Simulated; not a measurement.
## WF6 with oxygen replacing F — gradients around a point defect

Defect: oxygen replacing F, cell charge -1, 56 atoms; a supercell of WF6 (space group Pnma) built from a computed structure from the Materials Project (it need not be an observed phase), with the ions relaxed around the defect (PBE).

Space group Cm (No. 8); a = 9.9248, b = 17.0774, c = 10.6163 Å, β = 117.87°.

| site | Wyckoff | site symmetry | x | y | z |
| --- | --- | --- | --- | --- | --- |
| W1 | 2a | m | 0.7669 | 0.5000 | 0.3706 |
| W2 | 2a | m | 0.7703 | 0.0000 | 0.3775 |
| W3 | 4b | 1 | 0.8946 | 0.2486 | 0.1258 |
| W5 | 4b | 1 | 0.9849 | 0.2509 | 0.6284 |
| W7 | 2a | m | 0.8513 | 0.5000 | 0.8731 |
| W8 | 2a | m | 0.8464 | 0.0000 | 0.8795 |
| F9 | 4b | 1 | 0.9616 | 0.3282 | 0.7385 |
| F10 | 4b | 1 | 0.9636 | 0.8244 | 0.7417 |
| F11 | 4b | 1 | 0.7197 | 0.9216 | 0.7536 |
| F12 | 4b | 1 | 0.7178 | 0.4230 | 0.7614 |
| F13 | 4b | 1 | 0.7883 | 0.5768 | 0.2585 |
| F14 | 4b | 1 | 0.2916 | 0.5766 | 0.2643 |
| F15 | 4b | 1 | 0.0293 | 0.6748 | 0.2391 |
| F16 | 4b | 1 | 0.5283 | 0.6723 | 0.2397 |
| O | 2a | m | 0.7585 | 0.0000 | 0.9864 |
| F18 | 2a | m | 0.7655 | 0.5000 | 0.9942 |
| F19 | 4b | 1 | 0.7760 | 0.2503 | 0.5102 |
| F21 | 4b | 1 | 0.9866 | 0.7512 | 0.0094 |
| F23 | 2a | m | 0.9753 | 0.5000 | 0.4873 |
| F24 | 2a | m | 0.9789 | 0.0000 | 0.4928 |
| F25 | 2a | m | 0.9396 | 0.5000 | 0.7532 |
| F26 | 2a | m | 0.9482 | 0.0000 | 0.7565 |
| F27 | 4b | 1 | 0.6940 | 0.7507 | 0.7438 |
| F29 | 4b | 1 | 0.8034 | 0.2501 | 0.2439 |
| F31 | 2a | m | 0.5581 | 0.5000 | 0.2581 |
| F32 | 2a | m | 0.0611 | 0.5000 | 0.2580 |
| F33 | 4b | 1 | 0.9867 | 0.5769 | 0.9838 |
| F34 | 4b | 1 | 0.4916 | 0.5780 | 0.9855 |
| F35 | 4b | 1 | 0.5066 | 0.6738 | 0.5161 |
| F36 | 4b | 1 | 0.0055 | 0.6736 | 0.5131 |
| F37 | 4b | 1 | 0.7622 | 0.3263 | 0.0150 |
| F38 | 4b | 1 | 0.7561 | 0.8260 | 0.0142 |
| F39 | 4b | 1 | 0.7463 | 0.4233 | 0.4843 |
| F40 | 4b | 1 | 0.7450 | 0.9227 | 0.4861 |

One atom of each set is listed; the run and its k-mesh use a cell of 56 atoms with edges of 9.88, 10.62, 12.69 Å.

All values are calculated (DFT, PBE, plane waves and PAW, scalar-relativistic, 420 eV cutoff, Γ-centred 3×3×3 k-points, Fermi–Dirac smearing 0.01 eV, cell charge -1), not measured.

V_zz is the principal component of the electric field gradient with the largest magnitude, η = (V_xx − V_yy)/V_zz and C_Q = eQV_zz/h.

Moments used: Q(17O) = -25.58 mb. A dash for C_Q marks nuclei without such a moment.

The last gradient column comes from a run on the pure host: its own cell of 28 atoms at the same lattice, PBE, 3×3×5 k-points, ions relaxed with PBE. Small differences can come from the two k-meshes.

Q: List the sites by distance from the defect with their parameters.

A: The run is not spin-polarised.

```csv
site,atoms alike,distance (Å),V_zz (10²¹ V/m²),η,C_Q (MHz),V_zz (η) in the pure host
O,1,0.00,-6.30,0.00,3.89,F 4.76 (0.03)
W8,1,1.72,-39.8,0.01,–,0.75 (0.86)
F34,2,2.67,7.19,0.76,–,4.69 (0.03)
F11,2,2.68,7.23,0.77,–,4.68 (0.02)
F25,1,2.97,4.70,0.03,–,4.85 (0.06)
F38,2,2.99,4.23,0.03,–,4.69 (0.03)
W5,2,5.50,-3.42,0.54,–,0.75 (0.86)
F19,2,6.64,5.02,0.05,–,4.76 (0.03)
```

The nearest sites are listed, then the nearest (where missing) and the farthest of each element: 8 of 34 sites, with |V_zz| up to 5.17 on the others.

Against the pure host, among the host's own atoms, the gradient tensor moves most on W8 at 1.72 Å, by 40.5 along its most changed direction (V_zz from 0.75 to -39.8); on F19, the farthest listed (6.64 Å), it moves by 0.26. On W5 the largest value lies along another axis than in the host, so the two V_zz can't be compared directly.

The impurity has 1 W at 1.72 Å.

The defect repeats with the cell of 56 atoms, so it feels its images. F19 lies about as near to a second image as to the first, so V_zz and η there (zeros too) aren't those beside a lone defect. The relaxation keeps the site symmetry m of the start, so the impurity can move only within its mirror plane; a start off the site could end lower. A uniform background compensates the cell's charge. Without spin–orbit coupling the gradients at and beside W can be off by some per cent, at some sites by more.

The relaxation (6 steps) took 9.3 min of wall time (36 min of CPU time) and 5.6 GiB at its peak, on 4 threads of Intel Xeon Platinum 8259CL CPU @ 2.50GHz (Skylake/Cascade Lake) (x86_64; 4 cores open to the job, memory cap 8.0 GiB, no GPU), a shared host with a load of 2.1 a core.
